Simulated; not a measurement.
Single points with PBE, PAW, spin-restricted, at the geometries given.

**Question.** Rank them by formation energy per atom at these unrelaxed geometries, against the elements' usual phases, most negative first.
A.
ZnAs2 (420 eV, 9×9×5 mesh on the cell that ran, as a rule the primitive one, fermi-dirac 0.1 eV)
```
As Zn
1.0
     3.77474    0.00000    0.00000
     0.00000    3.77474    0.00000
     0.00000    0.00000    7.73117
As Zn
4 2
Direct
  0.00000 0.50000 0.33000
  0.50000 0.00000 0.67000
  0.00000 0.00000 0.00000
  0.50000 0.50000 0.00000
  0.00000 0.50000 0.73500
  0.50000 0.00000 0.26500
```
B.
Hf2Au (420 eV, 11×11×11 mesh on the cell that ran, as a rule the primitive one, fermi-dirac 0.1 eV)
```cif
data_structure
_symmetry_space_group_name_H-M 'I4/mmm'
_symmetry_Int_Tables_number 139
_cell_length_a 3.2780
_cell_length_b 3.2780
_cell_length_c 11.7750
_cell_angle_alpha 90.000
_cell_angle_beta 90.000
_cell_angle_gamma 90.000
_cell_volume 126.53
loop_
_atom_site_label
_atom_site_type_symbol
_atom_site_symmetry_multiplicity
_atom_site_Wyckoff_symbol
_atom_site_fract_x
_atom_site_fract_y
_atom_site_fract_z
_atom_site_occupancy
Hf1 Hf 4 e 0.50000 0.50000 0.84000 1
Au1 Au 2 a 0.00000 0.00000 0.00000 1
```
C.
TiSe2 (420 eV, 7×7×7 mesh on the cell that ran, as a rule the primitive one, fermi-dirac 0.1 eV)
```cif
data_structure
_symmetry_space_group_name_H-M 'Fd-3m:1'
_symmetry_Int_Tables_number 227
_cell_length_a 8.0589
_cell_length_b 8.0589
_cell_length_c 8.0589
_cell_angle_alpha 90.000
_cell_angle_beta 90.000
_cell_angle_gamma 90.000
_cell_volume 523.39
loop_
_atom_site_label
_atom_site_type_symbol
_atom_site_symmetry_multiplicity
_atom_site_Wyckoff_symbol
_atom_site_fract_x
_atom_site_fract_y
_atom_site_fract_z
_atom_site_occupancy
Se1 Se 16 c 0.12500 0.12500 0.12500 1
Ti1 Ti 8 b 0.00000 0.00000 0.50000 1
```

**Answer.** B (-0.43 eV), A (0.41 eV), C (0.67 eV).

Origins: TiSe2, a known structure type with other elements, at an estimated volume; Hf2Au, a database entry at a rescaled volume; ZnAs2, a known structure type with other elements, at an estimated volume. Caveats for one or more cells: many states at the Fermi level without spin polarisation, so a magnetic state may lie lower.

Timing: 3 timed runs behind this (inputs of 3 to 6 atoms) took 40 to 65 s of wall time each, on one thread (processor not recorded). The program was a development build.
